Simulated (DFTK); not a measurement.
# LaBi (Fm-3m) in DFTK: reference runs

Aim: a first look at LaBi with PBE, on the cell as given.

Program: DFTK 0.8.2. These are calculated values, not measurements. Logs are shortened: lines on timing, memory, paths and dates and some standing lists are left out, and cuts for length are marked.

## (1) The crystal as given

The structure is cubic, space group Fm-3m (No. 225). Conventional cell: a = 6.565 Å, b = 6.565 Å, c = 6.565 Å, α = 90.00°, β = 90.00°, γ = 90.00°. Bi (site symmetry m-3m) has 6 La at 3.28 Å as nearest neighbours. La (site symmetry m-3m) is surrounded by 6 Bi at 3.28 Å.

## (2) Single point, PBE

run.jl reads:

```julia
using DFTK
using PseudoPotentialData
using Unitful, UnitfulAtomic
using LinearAlgebra, Printf
include("save.jl")
disable_threading()

# lattice vectors are the columns
lattice = austrip(1u"Å") * [           0.0         3.2825         3.2825;
                   3.2825            0.0         3.2825;
                   3.2825         3.2825            0.0]
symbols   = [:Bi, :La]
positions = [[0.5, 0.5, 0.5],
             [0.0, 0.0, 0.0]]
pseudopotentials = PseudoFamily("dojo.nc.sr.pbe.v0_4_1.standard.upf")
elements = Dict(s => ElementPsp(s, pseudopotentials) for s in unique(symbols))
atoms    = [elements[s] for s in symbols]

build_model(lattice, positions; symmetries=true) =
    model_DFT(lattice, atoms, positions;
              functionals=PBE(),
              temperature=austrip(0.05u"eV"),
              smearing=Smearing.FermiDirac(),
              symmetries)
Ecut  = 55.0  # hartree
kgrid = [7, 7, 7]
tol   = 1e-6
to_GPa = ustrip(uconvert(u"GPa", 1u"hartree/bohr^3"))

model = build_model(lattice, positions)
basis = PlaneWaveBasis(model; Ecut, kgrid)
display(basis)
scfres = self_consistent_field(basis;
                               tol,
                               nbandsalg=AdaptiveBands(model; n_bands_converge=18))
display(scfres.energies)
@printf "Fermi level: %.6f eV\n" ustrip(auconvert(u"eV", something(scfres.εF, NaN)))
forces = compute_forces_cart(scfres)
println("Forces (eV/Å)")
for (s, f) in zip(symbols, forces)
    @printf "%-3s %12.6f %12.6f %12.6f\n" s ustrip.(auconvert.(u"eV/Å", f))...
end
stress = compute_stresses_cart(scfres)
println("Stress (GPa)")
display(round.(stress * to_GPa; digits=4))
println("Levels at the first k-point (eV): ", round.(ustrip.(auconvert.(u"eV", scfres.eigenvalues[1][1:scfres.n_bands_converge])); digits=4))
save_scf!(scfres; forces, stress)
```

Potentials or basis: dojo.nc.sr.pbe.v0_4_1.standard.upf (PBE).

Run with:

```console
julia --threads=1 run.jl  # save.jl only writes the numbers to a file and isn't shown; printed stress counts tension as positive; times include loading and compiling
```

Standard output:

```text
PlaneWaveBasis discretization:

    Ecut                 : 55.0 Ha
    fft_size             : (64, 64, 64), 262144 total points
    kgrid                : MonkhorstPack([7, 7, 7])
    num.   red. kpoints  : 343
    num. irred. kpoints  : 20

    Discretized Model(gga_x_pbe+gga_c_pbe, 3D):
        lattice (in Bohr)    : [0         , 6.20303   , 6.20303   ]
                               [6.20303   , 0         , 6.20303   ]
                               [6.20303   , 6.20303   , 0         ]
        unit cell volume     : 477.35 Bohr³

        atoms                : BiLa
        pseudopot. family    : PseudoFamily("dojo.nc.sr.pbe.v0_4_1.standard.upf")

        num. electrons       : 26
        spin polarization    : none
        temperature          : 0.0018375 Ha
        smearing             : DFTK.Smearing.FermiDirac()

        terms                : Kinetic()
                               AtomicLocal()
                               AtomicNonlocal()
                               Ewald(nothing)
                               PspCorrection()
                               Hartree()
                               Xc(gga_x_pbe, gga_c_pbe)
                               Entropy()
n     Energy            log10(ΔE)   log10(Δρ)   Diag   Δtime
---   ---------------   ---------   ---------   ----   ------
  1   -117.2254957725                   -0.98   13.2    13.4s
  2   -117.2345989407       -2.04       -1.46    1.2    4.40s
  3   -117.2349058947       -3.51       -1.75   10.9    8.53s
  4   -117.2352386608       -3.48       -2.01    4.8    5.51s
  5   -117.2353979403       -3.80       -2.17    8.5    6.99s
  6   -117.2354297331       -4.50       -2.29    7.0    6.19s
  7   -117.2354522835       -4.65       -2.39    7.0    6.30s
  8   -117.2354598978       -5.12       -2.51    6.4    5.80s
  9   -117.2354647612       -5.31       -2.65    7.8    6.46s
 10   -117.2354681931       -5.46       -2.89    8.1    5.96s
 11   -117.2354698703       -5.78       -3.50   10.5    8.00s
 12   -117.2354700723       -6.69       -4.24   11.3    8.12s
 13   -117.2354700762       -8.42       -4.64   11.6    8.93s
 14   -117.2354700774       -8.90       -4.97    8.6    7.04s
 15   -117.2354700777       -9.50       -5.36   10.1    7.42s
 16   -117.2354700777      -10.54       -6.17   10.7    8.39s
Energy breakdown (in Ha):
    Kinetic             47.6137577
    AtomicLocal         -71.1805673
    AtomicNonlocal      -11.5826850
    Ewald               -78.4284206
    PspCorrection       3.9698630
    Hartree             22.4396371
    Xc                  -30.0669582
    Entropy             -0.0000967

    total               -117.235470077749
Fermi level: 6.253177 eV
Forces (eV/Å)
Bi      0.000000     0.000000    -0.000000
La     -0.000000    -0.000000    -0.000000
Stress (GPa)
3×3 StaticArraysCore.SMatrix{3, 3, Float64, 9} with indices SOneTo(3)×SOneTo(3):
 -2.2291   0.0      0.0
  0.0     -2.2291  -0.0
  0.0     -0.0     -2.2291
Levels at the first k-point (eV): [-26.4232, -15.4638, -15.4638, -15.412, -15.412, -15.412, -10.0601, -10.0601, -10.0601, -4.1799, 6.5504, 6.5504, 6.5504, 7.5319, 7.5319, 7.5319, 8.0584, 8.3116]
```

Wall time 3.4 min (1 thread of AMD EPYC 9R45 (Zen 5), shared host); peak memory 2.3 GiB.

What came out:

```
Free energy            : -3190.1397 eV
Pressure               : 2.2 GPa
Band gap on the k mesh : none (metal or under the smearing width)
```

Caveat: spin-orbit coupling is left out, which moves the levels of the heavy elements.
